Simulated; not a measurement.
# Settings compared: CrBrO

Input:

```yaml
crystal:
  lattice:
    - [3.880043, 0.0, 0.0]
    - [0.0, 3.246259, 0.0]
    - [0.0, 0.0, 8.396883]
  atoms:
    - { symbol: Cr, position: [0.25, 0.25, 0.102] }
    - { symbol: Cr, position: [0.75, 0.75, 0.898] }
    - { symbol: O, position: [0.25, 0.75, 0.965] }
    - { symbol: O, position: [0.75, 0.25, 0.035] }
    - { symbol: Br, position: [0.25, 0.75, 0.32] }
    - { symbol: Br, position: [0.75, 0.25, 0.68] }
  symmetry: { tolerance: 0.0003 }
kpoints:
  mp_grid: { grid: [5, 6, 2], shift: [0, 0, 0] }
magnetization:
  spin_polarized: false
scf:
  occupations: { method: fermi_dirac }
hamiltonian:
  pseudopotentials: { kind: paw }
  xc: pbe
basis:
  ecutwfc: 420
output:
  forces: true
  stress: true
  eigenvalues: true
```

Run with:

```bash
dft run input.yaml --threads 1 --pin off --max-ram 2560MiB --backend cpu --events-out ev --progress --plain --runs-dir out
```

Origin of the cell: a database entry, scaled a little.

The smearing width isn't typed, so it takes its default of 0.1 eV.

Output of this run (shortened):

```
Pseudopotentials: kind: paw
Pseudopotential: Cr, paw, valence charge 14, recommended cutoff 420 eV (normal), Cr.paw
Pseudopotential: O, paw, valence charge 6, recommended cutoff 420 eV (normal), O.paw
Pseudopotential: Br, paw, valence charge 7, recommended cutoff 420 eV (normal), Br.paw
Functional definition: PBE
  exchange = pbe_x(kappa = kappa, mu = beta*pi^2/3)
  correlation = pbe_c(beta = beta)
Crystal: 6 atoms, lattice volume = 105.764 Å³
Basis set: ecut = 420 eV, 2083 PW (Γ), exchange–correlation on 54×48×120 points (8 copies of the dense FFT grid, shifted against one another)
Bands: 33, of which v1, the nominal top of the filled ones, is band 27 counted from 1 (26 counted from 0)
Symmetry: 8 space group operations
Space group: Pmmn (ITA 59), of the structure as read, at distance tolerance 1.4e-3 Å
[… 7 lines left out …]
Initial density: superposition of atomic densities (neutral atoms: chi_scale 0, normalization atom), corrected by the library's trained network
Functional: x = pbe(κ = 0.804, μ = 0.219515), c = pbe(β = 0.066725)
SCF iter   1: F=—  HF=-13457.304859 eV  Δρ=4.05e-3  dr2=1.26e-2
SCF iter   2: F=—  HF=-13457.312876 eV  Δρ=2.63e-3  dr2=4.67e-3
SCF iter   3: F=—  HF=-13457.312862 eV  Δρ=2.79e-3  dr2=4.65e-3
SCF iter   4: F=—  HF=-13457.312035 eV  Δρ=8.33e-4  dr2=1.15e-3
SCF iter   5: F=—  HF=-13457.311897 eV  Δρ=3.22e-4  dr2=1.86e-4
SCF iter   6: F=—  HF=-13457.311894 eV  Δρ=2.40e-4  dr2=3.47e-5
SCF iter   7: F=—  HF=-13457.311823 eV  Δρ=5.71e-5  dr2=3.30e-6
SCF iter   8: F=—  HF=-13457.311824 eV  Δρ=1.95e-5  dr2=3.40e-7
SCF iter   9: F=-13457.311824 eV  HF=-13457.311824 eV  Δρ=4.42e-6  dr2=2.47e-8
SCF 1 converged in 9 iterations: F = -13457.311824 eV  dr2 = 2.47e-8
SCF converged after 9 iterations
Free energy (F): -13457.311824 eV
Harris-Foulkes:  -13457.311824 eV  (|F-HF|=1.96e-8)
Internal energy: -13456.859547 eV  (E = F + TS)
E sigma→0 (E₀):  -13457.085685 eV
Entropy (-TS):   -0.452276 eV (-75.379 meV/atom)
Fermi energy:    7.710083 eV
--- Per-component energies (eV) ---
  E_band       = -654.903720
  E_kinetic    = 1297.294512
  E_local      = -8786.373083  (includes V_loc(G=0)·N_el)
  E_nonlocal   = 397.070325
  E_hartree    = 3876.850681
  E_xc         = -951.590033
  E_vxc        = -746.114278  (∫ρ·V_xc dr)
  E_paw        = -7198.481076  (= ΣΔE_a)
  E_vpaw       = -570.491824  (= ΣTr[D̂ρ^β])
  E_aug_tail   = 0.005618  (compensation charges beyond the density's cutoff)
  E_ewald      = -2091.636493
  E_smearing   = -0.452276  (= −TS)
  Σ components = -13457.311824   (vs F -13457.311824, Δ=0.00e0)
--- Forces (eV/Å), atoms counted from 1 ---
  atom   1  Cr     0.000000    -0.000000    -0.880391
  atom   2  Cr    -0.000000     0.000000     0.880391
  atom   3  O     -0.000000    -0.000000    -0.551662
  atom   4  O      0.000000     0.000000     0.551662
  atom   5  Br     0.000000    -0.000000     0.022058
  atom   6  Br    -0.000000     0.000000    -0.022058
  max |Σ_I F_I| component: 1.11e-16 eV/Å
--- Stress (GPa, compression-positive) ---
       -5.397354       0.000000       0.000000
        0.000000       2.516340       0.000000
        0.000000       0.000000      -0.427418
  P = ⅓ Tr σ = -1.1028 GPa (-11.028 kbar)
```

The same input was run again with these changes:

1. `scf.n_extra_bands` default → 16; `basis.ecutwfc` 420 → "300 eV"
2. `hamiltonian.hubbard` default → { sites: [{ species: Cr, l: d, u_eff: 3.0 }], double_counting: fll }; `hamiltonian.dispersion` default → d3bj
3. `scf.convergence.dr2_threshold` default → 1.0e-08
4. `scf.convergence.dr2_threshold` default → 1.0e-05; `scf.eigensolver.kind` default → davidson; `basis.precision` default → f64

| run | end | SCF iterations | P (GPa) | max force component (eV/Å) | gap on mesh (eV) | moment (μB) | ΔE(σ→0) (meV/atom) |
| --- | --- | --- | --- | --- | --- | --- | --- |
| base | converged | 9 | -1.10 | 0.880 | none | – | 0 |
| 1 | converged | 10 | -1.72 | 0.998 | none | – | 253.36 |
| 2 | converged | 21 | 0.36 | 0.347 | none | – | – |
| 3 | converged | 10 | -1.10 | 0.880 | none | – | 0.00 |
| 4 | converged | 7 | -1.10 | 0.880 | none | – | 0.00 |

Energies are compared only where functional, datasets, charge and starting cell are the same.

Not properties of the system: run 1 (too coarse or loose: `basis.ecutwfc` = "300 eV").

Caveats of the base run: no spin polarisation, so a magnetic state may lie lower; the k mesh is coarse if the cell is a metal.

Run 1: the cutoff lies below the datasets' advice.
Run 4: the SCF threshold is loose for forces.

The base run ran for 4.4 s of wall time on 1 CPU thread(s) of a shared host, from the program's own first density.
